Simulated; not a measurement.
# BaO (Fm-3m): a series of runs

The runs below take BaO through phonons, elastic constants, with PBE.

Everything below comes from runs of the program. Logs are shortened: lines on timing, memory, paths and dates and some standing lists are left out, and cuts for length are marked.

### 1 The structure

It takes space group Fm-3m (No. 225, cubic). Conventional cell: a = 5.500 Å, b = 5.500 Å, c = 5.500 Å, α = 90.00°, β = 90.00°, γ = 90.00°. Around Ba (site symmetry m-3m) lie 6 O at 2.75 Å. O (site symmetry m-3m) has 6 Ba at 2.75 Å as nearest neighbours.

### 2 Phonons, PBE

Contents of input.yaml:

```yaml
crystal:
  lattice:
    - [0.0, 2.75, 2.75]
    - [2.75, 0.0, 2.75]
    - [2.75, 2.75, 0.0]
  atoms:
    - { symbol: Ba, position: [0.0, 0.0, 0.0] }
    - { symbol: O, position: [0.5, 0.5, 0.5] }
kpoints:
  mp_grid: { grid: [8, 8, 8] }
scf:
  occupations: { method: fermi_dirac, width: 0.05 }
hamiltonian:
  xc: pbe
  pseudopotentials: { kind: all_electron, lapw: { basis_error: 0.002 } }
output: {}
phonons:
  method: fd
  supercell: [1, 1, 1]
```

Potentials or basis: all-electron LAPW, scalar-relativistic.

Run with:

```console
$ dft run input.yaml --threads 1 --pin off --max-ram 3072MiB --backend cpu --events-out ev --progress --plain --runs-dir out
```

What it wrote:

```text
Warning: RAYON_NUM_THREADS=1 ignored (pool sized by the plan → 1); use --threads N
LAPW: plane waves up to 7.115 Å⁻¹, error target 2.0e-3 eV per atom; small_component_spin mean_spin; O in spheres of 1.249 Å, 6 of its electrons in bands, Dirac shells []; Ba in spheres of 1.418 Å, 28 of its electrons in bands, Dirac shells [] (how accurate: hamiltonian.pseudopotentials.lapw.basis_error, Limitations)
Engine: dft, aarch64-unknown-linux-gnu
Pseudopotentials: kind: all_electron
Pseudopotential: Ba, LAPW, valence charge 28, lapw/all_electron/scalar/gaussian/Ba, Koelling and Harmon's equation, gaussian nucleus
Pseudopotential: O, LAPW, valence charge 6, lapw/all_electron/scalar/gaussian/O, Koelling and Harmon's equation, gaussian nucleus
Functional definition: PBE
  parameter kappa = 0.804
  parameter beta = 0.06672455060314922
  exchange = pbe_x(kappa = kappa, mu = beta*pi^2/3)
  correlation = pbe_c(beta = beta)
Crystal: 2 atoms, lattice volume = 41.594 Å³
Basis set: ecut = 192.88613619686384 eV, 259 PW (Γ), exchange–correlation at level 2
Bands: 21, of which v1, the nominal top of the filled ones, is band 17 counted from 1 (16 counted from 0)
Symmetry: 48 space group operations
k-points: 29 of 512
Non-local potential: Ba, projectors of the file, none
Non-local potential: O, projectors of the file, none
Initial density: superposition of atomic densities (chi_scale 0.1, normalization cell, long waves kept (reshape's long-wave potential 0.00 eV rms))
Initial wavefunctions: plane waves of lowest kinetic energy (no species holds an atomic orbital)
Functional: x = pbe(κ = 0.804, μ = 0.2195149727645171), c = pbe(β = 0.06672455060314922)
iter 1 solved again at ethr=9.88e-3 eV; its pass at ethr=1.00e-1 eV (dr2=3.36e0 eV) is discarded
SCF iter   1: F=—  HF=-223425.710810 eV  |F-HF|=—  |Δ(HF+E_count)|=         —  Δρ=6.76e-2  dr2=3.36e0  ethr=9.88e-3  ⟨swp⟩=2.0  Hψ=4148  notcnv=0
preconditioner: auto → none  [insulator: Δε(μ)=5.034 eV  Ē_g=16.730 eV  σ=0.050 eV  W_gap=1.00  n_scr=14 (ndim 8)  ℏωp=23.0 eV  f_vac=0.000  D(μ)=0.00/eV (n_scr^D=0)  ε∞_Penn≈2.9]
SCF iter   2: F=—  HF=-223425.449501 eV  |F-HF|=—  |Δ(HF+E_count)|=   2.61e-1  Δρ=5.49e-2  dr2=2.13e0  ethr=9.88e-3  ⟨swp⟩=3.0  Hψ=2142  notcnv=0
SCF iter   3: F=—  HF=-223423.246702 eV  |F-HF|=—  |Δ(HF+E_count)|=    2.20e0  Δρ=1.72e-2  dr2=2.20e-1  ethr=6.26e-3  ⟨swp⟩=3.0  Hψ=2083  notcnv=0
SCF iter   4: F=—  HF=-223423.298536 eV  |F-HF|=—  |Δ(HF+E_count)|=         —  Δρ=9.57e-3  dr2=6.35e-2  ethr=6.48e-4  ⟨swp⟩=3.0  Hψ=2190  notcnv=0
the basis was enlarged: its passes take 55.7 KiB over the memory plan, 1 of 1 planned eigensolver slots
SCF iter   5: F=—  HF=-223423.291861 eV  |F-HF|=—  |Δ(HF+E_count)|=   6.67e-3  Δρ=1.45e-2  dr2=1.62e-1  ethr=1.87e-4  ⟨swp⟩=2.9  Hψ=2174  notcnv=0
iter 6 solved again at ethr=6.19e-6 eV; its pass at ethr=1.87e-4 eV (dr2=2.11e-3 eV) is discarded
SCF iter   6: F=—  HF=-223423.219744 eV  |F-HF|=—  |Δ(HF+E_count)|=   7.21e-2  Δρ=1.65e-3  dr2=2.10e-3  ethr=6.19e-6  ⟨swp⟩=2.0  Hψ=3372  notcnv=0
SCF iter   7: F=—  HF=-223423.218784 eV  |F-HF|=—  |Δ(HF+E_count)|=   9.59e-4  Δρ=6.36e-5  dr2=2.18e-6  ethr=6.19e-6  ⟨swp⟩=3.0  Hψ=2001  notcnv=0
SCF iter   8: F=—  HF=-223423.218812 eV  |F-HF|=—  |Δ(HF+E_count)|=   2.73e-5  Δρ=2.66e-5  dr2=3.53e-7  ethr=6.42e-9  ⟨swp⟩=3.0  Hψ=2125  notcnv=0
SCF iter   9: F=—  HF=-223423.218813 eV  |F-HF|=—  |Δ(HF+E_count)|=   1.30e-6  Δρ=1.77e-6  dr2=1.05e-9  ethr=1.04e-9  ⟨swp⟩=3.0  Hψ=2153  notcnv=0
SCF iter  10: F=-223423.218813 eV  HF=-223423.218813 eV  |F-HF|=4.37e-10  |Δ(HF+E_count)|=   4.02e-9  Δρ=5.85e-7  dr2=2.61e-10  ethr=3.77e-12 (applied; sched 3.08e-12)  ⟨swp⟩=3.0  Hψ=2176  notcnv=0
SCF 1 converged in 10 iterations: F = -223423.218813 eV  dr2 = 2.61e-10
Symmetry: 8 space group operations
k-points: 59 of 512 (time reversal used)
Initial density: handed on by an earlier stage of this run
Initial wavefunctions: plane waves of lowest kinetic energy (no species holds an atomic orbital; no wavefunctions were taken with the density)
iter 1 solved again at ethr=3.21e-8 eV; its pass at ethr=1.00e-1 eV (dr2=1.09e-5 eV) is discarded
SCF iter   1: F=—  HF=-223423.218766 eV  |F-HF|=—  |Δ(HF+E_count)|=         —  Δρ=1.51e-4  dr2=9.91e-6  ethr=3.21e-8  ⟨swp⟩=8.0  Hψ=11592  notcnv=0
preconditioner: auto → none  [insulator: Δε(μ)=1.968 eV  Ē_g=13.355 eV  σ=0.050 eV  W_gap=1.00  n_scr=14 (ndim 8)  ℏωp=21.5 eV  f_vac=0.075  D(μ)=0.00/eV (n_scr^D=0)  ε∞_Penn≈3.6]
SCF iter   2: F=—  HF=-223423.218787 eV  |F-HF|=—  |Δ(HF+E_count)|=   2.03e-5  Δρ=5.89e-5  dr2=1.11e-6  ethr=2.92e-8  ⟨swp⟩=3.0  Hψ=4129  notcnv=0
iter 3 solved again at ethr=1.04e-10 eV; its pass at ethr=3.26e-9 eV (dr2=3.54e-8 eV) is discarded
SCF iter   3: F=—  HF=-223423.218788 eV  |F-HF|=—  |Δ(HF+E_count)|=   1.04e-6  Δρ=1.20e-5  dr2=3.51e-8  ethr=1.04e-10  ⟨swp⟩=2.0  Hψ=6526  notcnv=0
SCF iter   4: F=—  HF=-223423.218788 eV  |F-HF|=—  |Δ(HF+E_count)|=   1.18e-7  Δρ=2.13e-6  dr2=2.61e-9  ethr=1.03e-10  ⟨swp⟩=3.0  Hψ=4268  notcnv=0
SCF iter   5: F=—  HF=-223423.218788 eV  |F-HF|=—  |Δ(HF+E_count)|=   2.47e-9  Δρ=1.16e-6  dr2=6.49e-10  ethr=7.68e-12  ⟨swp⟩=3.0  Hψ=4130  notcnv=0
SCF iter   6: F=-223423.218788 eV  HF=-223423.218788 eV  |F-HF|=5.82e-11  |Δ(HF+E_count)|=  2.91e-11  Δρ=3.37e-7  dr2=5.91e-11  ethr=3.43e-12 (applied; sched 1.91e-12)  ⟨swp⟩=2.1  Hψ=3959  notcnv=0
SCF 2 converged in 6 iterations: F = -223423.218788 eV  dr2 = 5.91e-11
iter 1 solved again at ethr=2.27e-7 eV; its pass at ethr=1.00e-1 eV (dr2=7.71e-5 eV) is discarded
SCF iter   1: F=—  HF=-223423.218771 eV  |F-HF|=—  |Δ(HF+E_count)|=         —  Δρ=3.34e-4  dr2=7.64e-5  ethr=2.27e-7  ⟨swp⟩=6.4  Hψ=10824  notcnv=0
SCF iter   2: F=—  HF=-223423.218782 eV  |F-HF|=—  |Δ(HF+E_count)|=   1.13e-5  Δρ=1.40e-4  dr2=9.61e-6  ethr=2.25e-7  ⟨swp⟩=2.1  Hψ=3958  notcnv=0
iter 3 solved again at ethr=9.41e-10 eV; its pass at ethr=2.83e-8 eV (dr2=3.20e-7 eV) is discarded
SCF iter   3: F=—  HF=-223423.218787 eV  |F-HF|=—  |Δ(HF+E_count)|=   4.82e-6  Δρ=3.35e-5  dr2=3.16e-7  ethr=9.41e-10  ⟨swp⟩=2.0  Hψ=6546  notcnv=0
SCF iter   4: F=—  HF=-223423.218788 eV  |F-HF|=—  |Δ(HF+E_count)|=   5.56e-7  Δρ=6.62e-6  dr2=2.24e-8  ethr=9.30e-10  ⟨swp⟩=3.0  Hψ=4197  notcnv=0
SCF iter   5: F=—  HF=-223423.218788 eV  |F-HF|=—  |Δ(HF+E_count)|=   1.53e-8  Δρ=1.29e-6  dr2=6.20e-10  ethr=6.60e-11  ⟨swp⟩=2.5  Hψ=3988  notcnv=0
SCF iter   6: F=—  HF=-223423.218788 eV  |F-HF|=—  |Δ(HF+E_count)|=   1.57e-9  Δρ=1.01e-6  dr2=6.35e-10  ethr=3.58e-12 (applied; sched 1.82e-12)  ⟨swp⟩=3.0  Hψ=4148  notcnv=0
SCF iter   7: F=-223423.218788 eV  HF=-223423.218788 eV  |F-HF|=5.82e-11  |Δ(HF+E_count)|=  4.66e-10  Δρ=9.12e-8  dr2=2.39e-12  ethr=3.48e-12 (applied; sched 1.82e-12)  ⟨swp⟩=3.0  Hψ=4116  notcnv=0
SCF 3 converged in 7 iterations: F = -223423.218788 eV  dr2 = 2.39e-12
SCF converged after 10 iterations
Free energy (F): -223423.218813 eV
Harris-Foulkes:  -223423.218813 eV  (|F-HF|=4.37e-10)
Internal energy: -223423.218813 eV  (E = F + TS)
E sigma→0 (E₀):  -223423.218813 eV
Fermi energy:    12.688608 eV
--- Per-component energies (eV) ---
  E_band       = -2072.771258
  E_kinetic    = 237926.182629
  E_xc         = -5628.801237
  E_electrostatic = -455720.600205  (all electrons and nuclei)
  E_smearing   = -0.000000  (= −TS)
  E_closure    = 0.000000  (closes the sum)
  E_atoms      = -223411.303573  (free atoms, spherical and without spin; not in F)
  Σ components = -223423.218813   (vs F -223423.218813, Δ=0.00e0)
  Basis errors (estimates in eV, not in F): energy 7.7e-4 per atom: plane waves 7.2e-4 (4.0e-4 summed), levels above the bands 1.2e-54, relativity 9.7e-8, radial functions 4.7e-5, core shells 2.3e-8; eigenvalues (radial functions only) 1.9e-5; not estimated: angular momenta, meshes, grids; target (lapw.basis_error) 2.0e-3; muffin-tin radii O 1.249 Å, Ba 1.418 Å
--- Forces (eV/Å), atoms counted from 1 ---
  atom   1  Ba    -0.00000000     0.00000000    -0.00000000
  atom   2  O      0.00000000     0.00000000     0.00000000
  max |Σ_I F_I| component: 9.86e-31 eV/Å
--- Band table (eV; the first three rows and the last of 29) ---
  k-point 0: bands = ["-223.6281", "-160.7506", "-160.7506", "-160.7506", "-69.5421", "-69.5421", "-69.5421", "-69.5312", "-69.5312", "-14.1347", "-3.3959", "1.3909", "1.3909", "1.3909", "11.1721", "11.1721", "11.1721", "15.3741", "16.4164", "16.4164", "16.4164"]
  k-point 1: bands = ["-223.6281", "-160.7506", "-160.7506", "-160.7506", "-69.5421", "-69.5421", "-69.5421", "-69.5312", "-69.5312", "-14.0951", "-3.5094", "1.3509", "1.3721", "1.3721", "10.8617", "10.9880", "10.9880", "15.9836", "16.2318", "16.6837", "16.6837"]
  k-point 2: bands = ["-223.6281", "-160.7506", "-160.7506", "-160.7506", "-69.5421", "-69.5421", "-69.5421", "-69.5312", "-69.5312", "-13.9968", "-3.7843", "1.2604", "1.3276", "1.3276", "10.2749", "10.5916", "10.5916", "16.0585", "17.4192", "17.4192", "17.5816"]
  k-point 28: bands = ["-223.6281", "-160.7506", "-160.7506", "-160.7506", "-69.5421", "-69.5421", "-69.5420", "-69.5312", "-69.5312", "-13.7705", "-3.8057", "0.2592", "0.2592", "1.3154", "10.2474", "11.4517", "11.4517", "16.2079", "16.2079", "18.6666", "21.0569"]
--- Phonons: 2 displaced members + reference (amplitude 0.01 Å, Σ member SCF iterations 13) ---
  symmetry images taken by strict's conditions (phonons.symmetry_images: auto; settled by no image being taken that strict refuses)
  ASR residual: 2.356e-4 → 0.000e0 eV/Å²; symmetrization residual: 1.217e-4 eV/Å²
  largest component of a force at the reference: 2.2e-30 eV/Å
  ASR residual per site (eV/Å²): 2.36e-4 4.07e-5
  Γ frequencies (cm⁻¹): 0.00 0.00 0.00 97.94 97.94 97.94
  density of states and harmonic sums: on the 19×19×19 q-mesh, interpolated from the force constants of a 1×1×1 supercell (no non-analytic term)
  largest difference from the sums on the solved wave vectors: F 8.43e-1 eV, S 1.10e-3 and C_V 2.58e-4 eV/K
  zero-point energy: 0.022683 eV/cell   skipped modes (ω ≤ 0): 3   left out of the sums: 7.29e-5 of the cell's modes: C_V's classical limit lies that fraction below 3 k_B per atom; for a crystal, a wire or a layer, F and S can be off by more, and a phonons.interpolated_qmesh denser along its periods is the remedy for the sampling
```

It took 32 s on 1 thread of Arm Neoverse V1, shared host; peak memory 0.29 GiB.

Results:

| Item | Value |
| --- | --- |
| Free energy | -223423.2188 eV |
| Band gap on the k mesh | 1.97 eV, direct |
| Highest phonon frequency at Γ, LO-TO splitting left out | 98 cm⁻¹ |

Phonon frequencies in cm⁻¹ (negative: imaginary):
```tsv
q point	frequencies
(0.000, 0.000, 0.000)	0 0 0 98 98 98
```

Caveat: spin-orbit coupling is left out, which moves the levels of the heavy elements.

### 3 Elastic constants, PBE

input.yaml: that of step 2 with these lines changed.

```diff
@@ -9,3 +9,3 @@
 kpoints:
-  mp_grid: { grid: [8, 8, 8] }
+  mp_grid: { grid: [6, 6, 6] }
 scf:
@@ -15,5 +15,7 @@
   pseudopotentials: { kind: all_electron, lapw: { basis_error: 0.002 } }
-output: {}
-phonons:
-  method: fd
-  supercell: [1, 1, 1]
+output:
+  forces: true
+  stress: true
+elastic:
+  mode: relaxed_ion
+  stencil: two_point
```

Potentials or basis: all-electron LAPW, scalar-relativistic.

Run with:

```console
$ dft run input.yaml --threads 1 --pin off --max-ram 3072MiB --backend cpu --events-out ev --progress --plain --runs-dir out
```

What it wrote:

```text
Warning: RAYON_NUM_THREADS=1 ignored (pool sized by the plan → 1); use --threads N
LAPW: plane waves up to 7.115 Å⁻¹, error target 2.0e-3 eV per atom; small_component_spin mean_spin; O in spheres of 1.249 Å, 6 of its electrons in bands, Dirac shells []; Ba in spheres of 1.418 Å, 28 of its electrons in bands, Dirac shells [] (how accurate: hamiltonian.pseudopotentials.lapw.basis_error, Limitations)
Engine: dft, aarch64-unknown-linux-gnu
Pseudopotentials: kind: all_electron
Pseudopotential: Ba, LAPW, valence charge 28, lapw/all_electron/scalar/gaussian/Ba, Koelling and Harmon's equation, gaussian nucleus
Pseudopotential: O, LAPW, valence charge 6, lapw/all_electron/scalar/gaussian/O, Koelling and Harmon's equation, gaussian nucleus
Functional definition: PBE
  parameter kappa = 0.804
  parameter beta = 0.06672455060314922
  exchange = pbe_x(kappa = kappa, mu = beta*pi^2/3)
  correlation = pbe_c(beta = beta)
Crystal: 2 atoms, lattice volume = 41.594 Å³
Basis set: ecut = 192.88613619686384 eV, 259 PW (Γ), exchange–correlation at level 2
Bands: 21, of which v1, the nominal top of the filled ones, is band 17 counted from 1 (16 counted from 0)
Symmetry: 48 space group operations
Space group: Fm-3m (ITA 225), of the structure as read, at distance tolerance 3.5e-5 Å
k-points: 16 of 216
Non-local potential: Ba, projectors of the file, none
[... 107 lines left out ...]
  k-point 15: bands = ["-223.6281", "-160.7506", "-160.7506", "-160.7506", "-69.5421", "-69.5421", "-69.5420", "-69.5313", "-69.5312", "-13.7721", "-3.7567", "0.0306", "0.5038", "1.1761", "10.5228", "11.3930", "11.5548", "14.9075", "17.7362", "18.4912", "20.9884"]
--- Elastic constants: 2 strain directions × 2 members + reference (group order 48) ---
  dense FFT box of the reference and of every strained cell: 18×18×18
  strains applied: 11, 23; error gains: componentwise 1.00 (the most a stress slope's error grows in a printed constant), spectral 1.73 (1 for all six strains in a standard setting)
  C = ∂σ_k/∂η_j (tension-positive GPa; Voigt order 11 22 33 23 13 12):
       142.887     52.592     52.592     -0.000      0.000     -0.000
        52.592    142.887     52.592      0.000     -0.000      0.000
        52.592     52.592    142.887      0.000      0.000     -0.000
        -0.000      0.000      0.000     34.304     -0.000     -0.000
        -0.000     -0.000      0.000      0.000     34.304      0.000
        -0.000      0.000     -0.000      0.000     -0.000     34.304
  reference stress σ⁰ (GPa):     -3.036     -3.036     -3.036     -0.000      0.000     -0.000
  no Pulay correction (none for the plane-wave cutoff is built on LAPW): the batch's stresses and constants are at fixed plane waves
  C* (energy form; C + prestress term) asymmetry max|C*_kj − C*_jk| = 7.105e-15 GPa — a small one proves nothing (zero by symmetry where the batch's group is 432, −43m or m−3m); a large one is finite-difference/SCF noise where every solve meets its electron count
  moduli (Voigt/Reuss/Hill, GPa): K = 82.69/82.69/82.69   G = 38.64/37.95/38.30   E = 99.52   ν = 0.299
  mechanically stable: yes (min eigenvalue of sym C = 34.30 GPa)
  where every solve meets its electron count the energy-path curvature estimates C_jj along a normal strain and C_jj − ¼(σ⁰_aa + σ⁰_bb) along a shear (ab), closely only under elastic.basis: deformed
  strain η (Voigt 11):  stress-route row diagonal C_11 = 142.89 GPa, energy-path curvature d²(F+E_count)/dδ²/Ω₀ = 142.88 GPa
         δ    σ_11 (GPa)             F (eV)   n_scf  n_hpsi   n_pw
    -2.000e-3      -3.3249     -223423.2171394       8   22308    268   relax 0 steps, max|allowed force component| 4.93e-31 eV/Å
     2.000e-3      -2.7534     -223423.2202930       8   22313    268   relax 0 steps, max|allowed force component| 8.63e-32 eV/Å
  strain η (Voigt 23):  stress-route row diagonal C_44 = 34.30 GPa, energy-path curvature d²(F+E_count)/dδ²/Ω₀ = 35.82 GPa
         δ    σ_23 (GPa)             F (eV)   n_scf  n_hpsi   n_pw
    -2.000e-3      -0.0686     -223423.2187718       7   31942    268   relax 0 steps, max|allowed force component| 1.18e-30 eV/Å
     2.000e-3       0.0686     -223423.2187718       7   32029    268   relax 0 steps, max|allowed force component| 9.92e-31 eV/Å
```

elastic.tsv:

```text
# convention: tension-positive GPa; Voigt order 11 22 33 23 13 12; engineering shear strains; stresses and constants hold the Pulay correction, whose part of sigma0, of c and of each member's stress the lines and columns named pulay_correction_..._gpa give (of c_energy it is that of c and, on the columns of strains 1 to 3, that of sigma0; of a layer's constants it is that of c in the plane, times a tenth of its plane spacing in ang); where a line pulay_correction_withheld stands none holds it
[... 15 lines left out ...]
6	-1.4668854340e-28	1.4708297620e-28	-2.2420775429e-44	3.1554436209e-30	-4.6943349591e-47	3.4303891145e1	-4.6322223661e-16	-4.6322223661e-16	-4.6322223661e-16	3.1554436209e-30	-4.6943349591e-47	3.4303891145e1	nan	nan	nan	nan	nan	nan
```

It took 27 s on 1 thread of Arm Neoverse V1, shared host; peak memory 0.29 GiB.

Results:

| Property | Result |
| --- | --- |
| Free energy | -223423.2188 eV |
| Pressure | 3.0 GPa |
| Band gap on the k mesh | 1.97 eV, direct |
| Elastic constants C11, C12, C44 | 143, 53, 34 GPa |
| Voigt bulk modulus | 83 GPa |

Levels at points of the mesh, in eV from the valence-band top:
| k point | band 14 | band 15 | band 16 | band 17 | band 18 | band 19 | band 20 | band 21 |
| --- | --- | --- | --- | --- | --- | --- | --- | --- |
| (0.00, 0.00, 0.00) | -10.29 | -0.51 | -0.51 | -0.51 | 3.69 | 4.73 | 4.73 | 4.73 |
| (0.00, 0.00, -0.50) | -10.42 | -2.06 | -1.57 | -1.57 | 4.98 | 7.27 | 7.27 | 7.43 |
| (0.00, -0.50, -0.50) | -10.92 | -0.26 | -0.26 | 0.00 | 1.97 | 6.11 | 8.49 | 9.04 |

Elastic tensor in Voigt notation (GPa, in the Cartesian axes of the cell as first typed):
```
143  53  53   0   0   0
 53 143  53   0   0   0
 53  53 143   0   0   0
  0   0   0  34   0   0
  0   0   0   0  34   0
  0   0   0   0   0  34
```

Caveat: the cell is more than 3 GPa from zero pressure, which shifts response properties; spin-orbit coupling is left out, which moves the levels of the heavy elements.
